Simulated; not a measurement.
ThSb:

```
Th Sb
1.0
     0.00000    3.15900    3.15900
     3.15900    0.00000    3.15900
     3.15900    3.15900    0.00000
Th Sb
1 1
Cartesian
  0.0000 0.0000 0.0000
  3.1590 3.1590 3.1590
```

- Program: an electronic-structure code
- Task: relaxation of cell and atoms
- Functional: PBE
- Potentials or basis: built-in PAW
- Cutoff: 420 eV (not typed: the program's choice for these potentials)
- k mesh: 7 × 7 × 7
- Occupations: fermi-dirac, width 0.05 eV
- Spin: no spin polarisation

At the start: volume 31.52 Å³/atom.

**Question.** How do energy, volume and symmetry change on relaxing?

**Answer.** It ends after 4 steps and the volume is 32.32 Å³/atom (+2.5 %); space group Fm-3m (No. 225, to 0.05 Å).

The path:
```csv
step,energy change (eV),largest force (eV/Å),volume (Å³)
1,0.0000,0.0000,63.05
2,-0.0099,0.0000,64.74
3,-0.0100,0.0000,64.65
4,-0.0102,0.0000,64.65
```

Final structure:
```
CELL_PARAMETERS angstrom
0.00000 3.18549 3.18549
3.18549 0.00000 3.18549
3.18549 3.18549 0.00000
ATOMIC_POSITIONS crystal
Th 0.00000 0.00000 0.00000
Sb 0.50000 0.50000 0.50000
```

Caveat: the plane-wave basis is chosen anew once the cell has moved, so the energies of steps on either side of that aren't comparable.

The PBE cell relaxation behind this (2 atoms in its input) took 5 s (wall time) on 2 threads of Arm Neoverse V2, with a peak memory of 0.35 GiB. Launch command: `dft run input.yaml --threads 2 --pin off --max-ram 5632MiB --backend cpu --events-out ev --progress --plain --runs-dir out`. The host was shared with other jobs. The program was a development build.
